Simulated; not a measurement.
input.yaml

```yaml
crystal:
  lattice:
    - [4.481614, 0.0, 0.0]
    - [0.0, 4.481614, 0.0]
    - [0.0, 0.0, 6.341962]
  atoms:
    - { symbol: Ge, position: [-0.0759280027, -0.014508166, -0.0226349511] }
    - { symbol: Te, position: [0.0, 0.0, 0.5] }
    - { symbol: Te, position: [0.5, 0.5, 0.0] }
    - { symbol: Pb, position: [0.5, 0.5, 0.5] }
basis:
  ecutwfc: 420
kpoints:
  mp_grid: { grid: [8, 8, 6] }
hamiltonian:
  xc: pbesol
scf:
  occupations: { method: gaussian, width: 0.05 }
output:
  forces: true
  stress: true
  eigenvalues: true
```

It can be run as
```bash
dft run input.yaml --threads 1 --pin off --backend cpu --events-out ev --progress --plain --runs-dir out  # memory cap (--max-ram) not shown
```

Computed with DFT PBEsol, scalar-relativistic, plane waves, PAW.

From the run's log, abridged (final results; tables in files aren't shown):

```
SCF 1 converged in 7 iterations: F = -29812.102386 eV  dr2 = 2.68e-8
SCF converged after 7 iterations
Free energy (F): -29812.102386 eV
Harris-Foulkes:  -29812.102386 eV  (|F-HF|=1.91e-8)
Internal energy: -29812.102386 eV  (E = F + TS)
E sigma→0 (E₀):  -29812.102386 eV
Fermi energy:    8.400630 eV
--- Per-component energies (eV) ---
  E_band       = -754.272849
  E_kinetic    = 757.004117
  E_local      = -6114.277742  (includes V_loc(G=0)·N_el)
  E_nonlocal   = 151.174594
  E_hartree    = 3126.418719
  E_xc         = -539.627934
  E_vxc        = -404.037637  (∫ρ·V_xc dr)
  E_paw        = -21397.521351  (= ΣΔE_a)
  E_vpaw       = -1396.978578  (= ΣTr[D̂ρ^β])
  E_aug_tail   = -0.000054  (compensation charges beyond the density's cutoff)
  E_ewald      = -5797.002419
  E_core_change = 1.729683  (= ΣΔE_core)
  E_smearing   =  0.000000  (= −TS)
--- Forces (eV/Å), atoms counted from 1 ---
  atom   1  Ge    -0.12171019    -0.00692477    -0.13808114
  atom   2  Te    -0.02507445    -0.00870000     0.22373747
  atom   3  Te     0.21725520     0.02892355    -0.04752179
  atom   4  Pb    -0.07046669    -0.01329841    -0.03812546
--- Stress (GPa, compression-positive) ---
       -1.319904       0.180857       0.363260
        0.180857      -2.321500       0.066623
        0.363260       0.066623      -2.259211
  P = ⅓ Tr σ = -1.9669 GPa (-19.669 kbar)
--- Band table (eV; the first three rows and the last of 196) ---
  k-point 0: bands = ["-28.3098", "-28.3052", "-28.2965", "-28.2837", "-28.2786", "-28.1673", "-28.1638", "-28.1628", "-28.1535", "-28.1497", "-16.6640", "-16.6612", "-16.6533", "-16.6529", "-16.6517", "-8.6077", "-8.5514", "-8.5499", "-8.5301", "-8.5282", "-4.1364", "-2.4586", "0.9457", "2.6230", "3.4584", "5.0863", "5.3016", "6.5914", "6.7073", "6.8387", "10.4168", "11.4442", "11.7151", "12.1130", "13.2991"]
  k-point 1: bands = ["-28.3098", "-28.3052", "-28.2965", "-28.2837", "-28.2786", "-28.1673", "-28.1638", "-28.1628", "-28.1535", "-28.1497", "-16.6640", "-16.6612", "-16.6534", "-16.6529", "-16.6517", "-8.6058", "-8.5514", "-8.5499", "-8.5303", "-8.5284", "-4.0571", "-2.6172", "0.9449", "2.3894", "3.8894", "5.1650", "5.3692", "6.4627", "6.6284", "7.2134", "10.4505", "10.6258", "11.7526", "12.1260", "13.0932"]
  k-point 2: bands = ["-28.3098", "-28.3052", "-28.2965", "-28.2836", "-28.2786", "-28.1673", "-28.1638", "-28.1628", "-28.1535", "-28.1497", "-16.6641", "-16.6612", "-16.6534", "-16.6529", "-16.6517", "-8.6021", "-8.5514", "-8.5499", "-8.5307", "-8.5287", "-3.8268", "-2.9981", "1.0613", "1.8909", "4.9402", "5.3957", "5.6234", "6.1376", "6.3055", "7.7670", "9.5144", "10.6093", "11.8855", "12.1139", "12.3097"]
  k-point 195: bands = ["-28.3090", "-28.3053", "-28.2967", "-28.2830", "-28.2787", "-28.1670", "-28.1641", "-28.1625", "-28.1538", "-28.1487", "-16.6636", "-16.6614", "-16.6544", "-16.6526", "-16.6506", "-8.6203", "-8.5674", "-8.5377", "-8.5356", "-8.5099", "-2.4159", "-2.1697", "0.0060", "0.3178", "3.9821", "4.0116", "4.2860", "4.3162", "7.6322", "7.7963", "9.1529", "9.8021", "12.9789", "13.0722", "13.5467"]
```

The calculation finished and met its thresholds.

Spin–orbit coupling is left out, which can shift energies with elements as heavy as these.

The PBEsol single point behind this (4 atoms in its input) took 52 s (wall time) on one thread (processor not recorded). The program was a development build.
